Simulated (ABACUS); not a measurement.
Rh:

```xyz
1
Lattice="0.0000 1.8979 1.8979 1.8979 0.0000 1.8979 1.8979 1.8979 0.0000" Properties=species:S:1:pos:R:3 pbc="T T T"
Rh    0.0000    0.0000    0.0000
```

Program: ABACUS 3.10.1. Alike in all runs: task single point; potentials or basis SG15 ONCV 1.2 PBE, plane waves; no spin polarisation; cell as given; k mesh 8 × 8 × 8; cutoff (eV) 1401; smearing fermi-dirac 0.05 eV.

Order these runs on this cell by their pressure, lowest first.
A. level TASK
B. level SCAN
C. level r2SCAN

B (-2.9 GPa), C (-0.3 GPa), A (551.8 GPa).

Caveats: the potentials were made for another functional, which shifts forces and pressure; the pressure on the cell as given is tens of GPa (some runs).

Cost: 3 timed runs behind this needed 17 to 33 s of wall time each, on 4 MPI ranks of various Intel Xeon processors. The hosts were shared with other jobs, which can slow a run.
